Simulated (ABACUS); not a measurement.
# TiS2 (P-3m1) in ABACUS: equation of state

How stiff is TiS2 in PBE, and what volume does it want? The cell is scaled to several volumes.

Program: ABACUS 3.10.1. These are calculated values, not measurements. Logs are shortened: lines on timing, memory, paths and dates and some standing lists are left out, and cuts for length are marked.

### Step 1. The crystal as given

The structure is trigonal, space group P-3m1 (No. 164). Conventional cell: a = 3.412 Å, b = 3.412 Å, c = 5.695 Å, α = 90.00°, β = 90.00°, γ = 120.00°. Around Ti (site symmetry -3m) lie 6 S at 2.43 Å. S (site symmetry 3m) has 3 Ti at 2.43 Å as nearest neighbours.

### Step 2. Equation of state, PBE, 17.99 Å³/atom (volume scaled by 0.94)

Contents of INPUT:

```
INPUT_PARAMETERS
suffix              TiS2
calculation         scf
basis_type          pw
pseudo_dir          ./
symmetry            1
dft_functional      pbe
ecutwfc             84
pseudo_rcut         10
nspin               1
nbands              16
ks_solver           dav
smearing_method     fd
smearing_sigma      0.00367493
scf_thr             1e-08
scf_nmax            100
mixing_type         broyden
mixing_beta         0.7
cal_force           1
cal_stress          1
kpar                4
```

Contents of STRU:

```
ATOMIC_SPECIES
Ti 47.8670 Ti.upf
S 32.0600 S.upf

LATTICE_CONSTANT
1.8897261246

LATTICE_VECTORS
3.3423478029 0.0000000000 0.0000000000
-1.6711739015 2.8945581056 0.0000000000
0.0000000000 0.0000000000 5.5787428891

ATOMIC_POSITIONS
Direct

Ti
0.0
1
0.0000000000 0.0000000000 0.0000000000 1 1 1

S
0.0
2
0.6666666667 0.3333333333 0.7500000000 1 1 1
0.3333333333 0.6666666667 0.2500000000 1 1 1
```

Contents of KPT:

```
K_POINTS
0
Gamma
9 9 5 0 0 0
```

Potentials or basis: PseudoDojo NC SR 0.4.1 PBE standard, plane waves.

Command:

```console
$ OMP_NUM_THREADS=1 mpirun -np 4 abacus > log
```

running log:

```text
ABACUS v3.10.1

               Atomic-orbital Based Ab-initio Computation at UStc

 ------------------------------------------------------------------------------------

 READING GENERAL INFORMATION
                           global_out_dir = OUT.TiS2/
                           global_in_card = INPUT
                               pseudo_dir = ./
                              orbital_dir =
                                    DSIZE = 4
                                    GSIZE = 1

 READING UNITCELL INFORMATION
                                    ntype = 2
                  lattice constant (Bohr) = 1.88973
              lattice constant (Angstrom) = 1

 READING ATOM TYPE 1
                               atom label = Ti
                      L=0, number of zeta = 1
                      L=1, number of zeta = 1
                      L=2, number of zeta = 1
             number of atom for this type = 1

 READING ATOM TYPE 2
                               atom label = S
                      L=0, number of zeta = 1
                      L=1, number of zeta = 1
                      L=2, number of zeta = 1
             number of atom for this type = 2

                        TOTAL ATOM NUMBER = 3
DIRECT COORDINATES
    atom                   x                   y                   z     mag                  vx                  vy                  vz
taud_Ti1            0.0000000000        0.0000000000        0.0000000000  0.0000        0.0000000000        0.0000000000        0.0000000000
taud_S1            0.6666666667        0.3333333333        0.7500000000  0.0000        0.0000000000        0.0000000000        0.0000000000
taud_S2            0.3333333333        0.6666666667        0.2500000000  0.0000        0.0000000000        0.0000000000        0.0000000000

                          Volume (Bohr^3) = 364.223
                             Volume (A^3) = 53.9722

 Lattice vectors: (Cartesian coordinate: in unit of a_0)
             +3.34235                  +0                  +0
             -1.67117            +2.89456                  +0
                   +0                  +0            +5.57874
 Reciprocal vectors: (Cartesian coordinate: in unit of 2 pi/a_0)
            +0.299191           +0.172738                  -0
                   -0           +0.345476                  -0
                   +0                  -0           +0.179252
 The esolver type has been set to : ksdft_pw

                PAO radial cut off (Bohr) = 10

 Read in pseudopotential file is Ti.upf
                     pseudopotential type = NC
          exchange-correlation functional = PBE
                 nonlocal core correction = 1
                        valence electrons = 12
                                     lmax = 2
                           number of zeta = 4
                     number of projectors = 6
                           L of projector = 0
[... 5 lines left out ...]
                PAO radial cut off (Bohr) = 10

 Read in pseudopotential file is S.upf
                     pseudopotential type = NC
          exchange-correlation functional = PBE
                 nonlocal core correction = 1
                        valence electrons = 6
                                     lmax = 2
                           number of zeta = 2
                     number of projectors = 6
                           L of projector = 0
                           L of projector = 0
                           L of projector = 1
                           L of projector = 1
                           L of projector = 2
                           L of projector = 2
     initial pseudo atomic orbital number = 18

 SETUP THE ELECTRONS NUMBER
            electron number of element Ti = 12
      total electron number of element Ti = 12
             electron number of element S = 6
       total electron number of element S = 12
            AUTOSET number of electrons:  = 24
                           occupied bands = 12
                                   NBANDS = 16
                                   NLOCAL = 27

%%%%%%%%%%%%%%%%%%%%%%%%%%%%%%%%%%%%%%%%%%%%%%%%%%%%%%%%%%%%%%%%%%%%%%%%%%%%%%%%%%%%%%%%%%%%%%%%%%%%%%%%%%
 Warning: the number of valence electrons in pseudopotential > 4 for Ti: [Ar] 3d2 4s2
 Pseudopotentials with additional electrons can yield (more) accurate outcomes, but may be less efficient.
 If you're confident that your chosen pseudopotential is appropriate, you can safely ignore this warning.
%%%%%%%%%%%%%%%%%%%%%%%%%%%%%%%%%%%%%%%%%%%%%%%%%%%%%%%%%%%%%%%%%%%%%%%%%%%%%%%%%%%%%%%%%%%%%%%%%%%%%%%%%%

 SETUP THE PLANE WAVE BASIS
 energy cutoff for charge/potential (unit:Ry) = 336
            fft grid for charge/potential = [ 40, 40, 64 ]
                        fft grid division = [ 1, 1, 1 ]
        big fft grid for charge/potential = [ 40, 40, 64 ]
                                     nbxx = 102400
[... 72 lines left out ...]
                       right hand lattice = 1
(for reciprocal lattice: )
                             BRAVAIS TYPE = 4
                     BRAVAIS LATTICE NAME = 04. Hexagonal cell
                                    ibrav = 4
                       right hand lattice = 1
(for k-lattice: )
                             BRAVAIS TYPE = 4
                     BRAVAIS LATTICE NAME = 04. Hexagonal cell
                                    ibrav = 4
                       right hand lattice = 1
                        ROTATION MATRICES = 24
                               nkstot_ibz = 50
K-POINTS REDUCTION ACCORDING TO SYMMETRY
     IBZ    DIRECT_X    DIRECT_Y    DIRECT_Z  WEIGHT  ibz2bz
       1  0.00000000  0.00000000  0.00000000  0.0025       0
       2 -0.11111111  0.11111111  0.00000000  0.0148       1
       3 -0.22222222  0.22222222  0.00000000  0.0148       2
       4 -0.33333333  0.33333333  0.00000000  0.0148       3
       5 -0.44444444  0.44444444  0.00000000  0.0148       4
       6 -0.11111111  0.22222222  0.00000000  0.0148      10
[... 22 lines left out ...]
      29  0.44444444  0.33333333  0.20000000  0.0296     102
      30  0.33333333  0.44444444  0.20000000  0.0296     103
[... 20 further k points ...]

                               nkstot now = 50
[... K-POINTS DIRECT COORDINATES: 50 rows ...]

           k-point number in this process = 13
       minimum distributed K point number = 12
[... stars of the k points ...]

[... K-POINTS CARTESIAN COORDINATES: 13 rows ...]

[... K-POINTS DIRECT COORDINATES: 13 rows ...]

 SETUP PLANE WAVES FOR WAVE FUNCTIONS
     energy cutoff for wavefunc (unit:Ry) = 84
              fft grid for wave functions = [ 40, 40, 64 ]
                    number of plane waves = 6267
                         number of sticks = 283

 PARALLEL PW FOR WAVE FUNCTIONS
     PROC   COLUMNS(POT)             PW
        1            283           6267
 --------------- sum -------------------
        1            283           6267

 SETUP NONLOCAL PSEUDOPOTENTIALS IN PLANE WAVE BASIS
 Ti non-local projectors:
 projector 1 L=0
 projector 2 L=0
 projector 3 L=1
 projector 4 L=1
 projector 5 L=2
 projector 6 L=2
 S non-local projectors:
 projector 1 L=0
 projector 2 L=0
 projector 3 L=1
 projector 4 L=1
 projector 5 L=2
 projector 6 L=2
      TOTAL NUMBER OF NONLOCAL PROJECTORS = 54

 Init Non-Local PseudoPotential table :
 Init Non-Local-Pseudopotential done.

                                     npwx = 4755

 Make real space PAO into reciprocal space.
       max mesh points in Pseudopotential = 1001
     dq(describe PAO in reciprocal space) = 0.01
                                    max q = 1104

 number of pseudo atomic orbitals for Ti is 4
WARNING: norm of atomic wavefunction # 3 of atomic type Ti is 0.999984, renormalized
WARNING: norm of atomic wavefunction # 4 of atomic type Ti is 0.999619, renormalized

 number of pseudo atomic orbitals for S is 2
WARNING: norm of atomic wavefunction # 2 of atomic type S is 0.999996, renormalized

 -------------------------------------------
 SELF-CONSISTENT
 -------------------------------------------
                                 init_chg = atomic

 PW ALGORITHM --------------- ION=   1  ELEC=   1--------------------------------
 Notice: Threshold on eigenvalues was too large.
 hsover_error=0.24 > DRHO=0.228203
 Origin diag ethr = 0.01
 New diag ethr = 0.000950844

 Density error is 0.229911740255
                          Error Threshold = 0.000950844199834
----------------------------------------------------------
     Energy           Rydberg                 eV
----------------------------------------------------------
 E_KohnSham     -163.0462850122      -2218.3585138974
 E_Harris       -165.1080693152      -2246.4105284652
 E_Fermi        0.6281031520         8.5457817996
----------------------------------------------------------
[... 111 lines left out ...]
 Density error is 4.04012523755e-09
                          Error Threshold = 5.86818719535e-10
----------------------------------------------------------
     Energy           Rydberg                 eV
----------------------------------------------------------
 E_KohnSham     -163.1369245944      -2219.5917286798
 E_KS(sigma->0) -163.1367242273      -2219.5890025454
 E_Harris       -163.1362673074      -2219.5827858318
 E_band         -14.3677471680       -195.4832289078
 E_one_elec     -74.7325857825       -1016.7889929154
 E_Hartree      46.0594105561        626.6704300836
 E_xc           -30.2386421488       -411.4178330062
 E_Ewald        -104.2247064850      -1418.0498805730
 E_entropy(-TS) -0.0004007342        -0.0054522688
 E_descf        0.0000000000         0.0000000000
 E_exx          0.0000000000         0.0000000000
 E_Fermi        0.6390202618         8.6943166973
----------------------------------------------------------

 charge density convergence is achieved
 final etot is -2219.5917287 eV
 EFERMI = 8.6943166973 eV

 STATE ENERGY(eV) AND OCCUPATIONS    NSPIN == 1
 1/13 kpoint (Cartesian) = 0.0000 0.0000 0.0000 (4705 pws)
       1       -48.7963     0.00493827
       2       -25.0632     0.00493827
       3       -25.0015     0.00493827
       4       -25.0015     0.00493827
       5       -5.43805     0.00493827
       6       -3.54565     0.00493827
[... 8 lines left out ...]
      15        9.63883    3.08791e-11
      16        12.3945    3.58266e-35
[... 76 lines left out ...]
       3       -25.0522      0.0296296
       4       -25.0155      0.0296296
       5       -4.97759      0.0296296
       6       -3.46380      0.0296296
[... 8 lines left out ...]
      15        10.2889    4.18068e-16
      16        12.0468    2.25174e-31

[... levels at 7 further k points ...]

------------------------------------------------------------------------------------------
 TOTAL-FORCE (eV/Angstrom)
------------------------------------------------------------------------------------------
                       Ti1         0.0000000000         0.0000000000         0.0000000000
                        S1         0.0000000000         0.0000000000        -0.6042214428
                        S2         0.0000000000         0.0000000000         0.6042214428
------------------------------------------------------------------------------------------

----------------------------------------------------------------
 TOTAL-STRESS (KBAR)
----------------------------------------------------------------
        68.4836721832         0.0000000012         0.0000000000
         0.0000000012        68.4836721829         0.0000000000
        -0.0000000000        -0.0000000000        78.5099455635
----------------------------------------------------------------
 TOTAL-PRESSURE: 71.825763 KBAR

 --------------------------------------------
 !FINAL_ETOT_IS -2219.5917286797648558 eV
 --------------------------------------------
```

It took 23 s on 4 MPI ranks of Intel Xeon 6975P-C (Granite Rapids), shared host; peak memory 0.44 GiB.

What came out:

```
Free energy            : -2219.5917 eV
Pressure               : 7.2 GPa
Largest force          : 0.604 eV/Å
Band gap on the k mesh : none (metal or under the smearing width)
```

### Step 3. Equation of state, PBE, 18.37 Å³/atom (volume scaled by 0.96)

INPUT is that of step 2.

STRU, as its differences from that of step 2:

```diff
@@ -8,5 +8,5 @@
 LATTICE_VECTORS
-3.3423478029 0.0000000000 0.0000000000
--1.6711739015 2.8945581056 0.0000000000
-0.0000000000 0.0000000000 5.5787428891
+3.3658862390 0.0000000000 0.0000000000
+-1.6829431195 2.9149429893 0.0000000000
+0.0000000000 0.0000000000 5.6180311053
```

KPT is that of step 2.

Potentials or basis: PseudoDojo NC SR 0.4.1 PBE standard, plane waves.

Command:

```console
$ OMP_NUM_THREADS=1 mpirun -np 4 abacus > log
```

Run time: 22 s. Hardware: 4 MPI ranks of Intel Xeon 6975P-C (Granite Rapids), shared host; peak memory 0.48 GiB.

Results (log left out):

```yaml
Free_energy: -2219.6341 eV
Pressure: 4.7 GPa
Largest_force: 0.340 eV/Å
Band_gap_on_the_k_mesh: none (metal or under the smearing width)
```

### Step 4. Equation of state, PBE, 18.76 Å³/atom (volume scaled by 0.98)

INPUT is that of step 3.

STRU, as its differences from that of step 3:

```diff
@@ -8,5 +8,5 @@
 LATTICE_VECTORS
-3.3658862390 0.0000000000 0.0000000000
--1.6829431195 2.9149429893 0.0000000000
-0.0000000000 0.0000000000 5.6180311053
+3.3890999812 0.0000000000 0.0000000000
+-1.6945499906 2.9350466796 0.0000000000
+0.0000000000 0.0000000000 5.6567773718
```

KPT is that of step 3.

Command:

```console
$ OMP_NUM_THREADS=1 mpirun -np 4 abacus > log
```

It took 20 s on 4 MPI ranks of Intel Xeon 6975P-C (Granite Rapids), shared host; peak memory 0.48 GiB.

It converged, with:

| Item | Value |
| --- | --- |
| Free energy | -2219.6595 eV |
| Pressure | 2.4 GPa |
| Largest force | 0.093 eV/Å |
| Band gap on the k mesh | none (metal or under the smearing width) |

### Step 5. Equation of state, PBE, 19.14 Å³/atom

INPUT is that of step 4.

STRU, as its differences from that of step 4:

```diff
@@ -8,5 +8,5 @@
 LATTICE_VECTORS
-3.3890999812 0.0000000000 0.0000000000
--1.6945499906 2.9350466796 0.0000000000
-0.0000000000 0.0000000000 5.6567773718
+3.4120000000 0.0000000000 0.0000000000
+-1.7060000000 2.9548786777 0.0000000000
+0.0000000000 0.0000000000 5.6950000000
```

KPT is that of step 4.

Command:

```console
$ OMP_NUM_THREADS=1 mpirun -np 4 abacus > log
```

Wall time 21 s (4 MPI ranks of Intel Xeon 6975P-C (Granite Rapids), shared host); peak memory 0.48 GiB.

The run converged. Its results:

```
Free energy            : -2219.6694 eV
Pressure               : 0.4 GPa
Largest force          : 0.135 eV/Å
Band gap on the k mesh : none (metal or under the smearing width)
```

### Step 6. Equation of state, PBE, 19.52 Å³/atom (volume scaled by 1.02)

INPUT is that of step 5.

STRU, as its differences from that of step 5:

```diff
@@ -8,5 +8,5 @@
 LATTICE_VECTORS
-3.4120000000 0.0000000000 0.0000000000
--1.7060000000 2.9548786777 0.0000000000
-0.0000000000 0.0000000000 5.6950000000
+3.4345966850 0.0000000000 0.0000000000
+-1.7172983425 2.9744479810 0.0000000000
+0.0000000000 0.0000000000 5.7327163309
```

KPT is that of step 5.

Potentials or basis: PseudoDojo NC SR 0.4.1 PBE standard, plane waves.

Command:

```console
$ OMP_NUM_THREADS=1 mpirun -np 4 abacus > log
```

Wall time 21 s (4 MPI ranks of Intel Xeon 6975P-C (Granite Rapids), shared host); peak memory 0.48 GiB.

It converged, with:

- Free energy: -2219.6654 eV
- Pressure: -1.5 GPa
- Largest force: 0.348 eV/Å
- Band gap on the k mesh: none (metal or under the smearing width)

Caveat: this functional lacks dispersion, which binds the layers, so the pressure and a relaxed spacing across them are unreliable.

### Step 7. Equation of state, PBE, 19.90 Å³/atom (volume scaled by 1.04)

INPUT is that of step 6.

STRU, as its differences from that of step 6:

```diff
@@ -8,5 +8,5 @@
 LATTICE_VECTORS
-3.4345966850 0.0000000000 0.0000000000
--1.7172983425 2.9744479810 0.0000000000
-0.0000000000 0.0000000000 5.7327163309
+3.4568998858 0.0000000000 0.0000000000
+-1.7284499429 2.9937631195 0.0000000000
+0.0000000000 0.0000000000 5.7699428048
```

KPT is that of step 6.

Command:

```console
$ OMP_NUM_THREADS=1 mpirun -np 4 abacus > log
```

It took 22 s on 4 MPI ranks of Intel Xeon 6975P-C (Granite Rapids), shared host; peak memory 0.48 GiB.

Results (log left out):

| Property | Result |
| --- | --- |
| Free energy | -2219.6487 eV |
| Pressure | -3.2 GPa |
| Largest force | 0.545 eV/Å |
| Band gap on the k mesh | none (metal or under the smearing width) |

Caveat: this functional lacks dispersion, which binds the layers, so the pressure and a relaxed spacing across them are unreliable.

### Step 8. Equation of state, PBE, 20.29 Å³/atom (volume scaled by 1.06)

INPUT is that of step 7.

STRU, as its differences from that of step 7:

```diff
@@ -8,5 +8,5 @@
 LATTICE_VECTORS
-3.4568998858 0.0000000000 0.0000000000
--1.7284499429 2.9937631195 0.0000000000
-0.0000000000 0.0000000000 5.7699428048
+3.4789189501 0.0000000000 0.0000000000
+-1.7394594751 3.0128321885 0.0000000000
+0.0000000000 0.0000000000 5.8066950237
```

KPT is that of step 7.

Command:

```console
$ OMP_NUM_THREADS=1 mpirun -np 4 abacus > log
```

It took 18 s on 4 MPI ranks of Intel Xeon 6975P-C (Granite Rapids), shared host; peak memory 0.48 GiB.

Results (log left out):

```
Free energy            : -2219.6206 eV
Pressure               : -4.7 GPa
Largest force          : 0.726 eV/Å
Band gap on the k mesh : none (metal or under the smearing width)
```

Caveat: this functional lacks dispersion, which binds the layers, so the pressure and a relaxed spacing across them are unreliable.

### Step 9. Equation of state, PBE

Potentials or basis: PseudoDojo NC SR 0.4.1 PBE standard, plane waves.

No new run: the results of the series are fitted here.

Results:

```yaml
Equilibrium_volume: 19.21 Å³/atom
Bulk_modulus_at_fixed_shape_and_positions: 96 GPa
Pressure_derivative_of_the_bulk_modulus: 4.0
```

Energy against volume, from the lowest point:
```csv
volume (Å³/atom),energy (meV/atom)
17.991,25.89
18.374,11.77
18.756,3.31
19.139,0.00
19.522,1.34
19.905,6.89
20.287,16.26
```

Caveat: the cell was scaled at fixed shape and fractional positions, which overstates the stiffness of a crystal with free parameters, most of all of layers and chains.
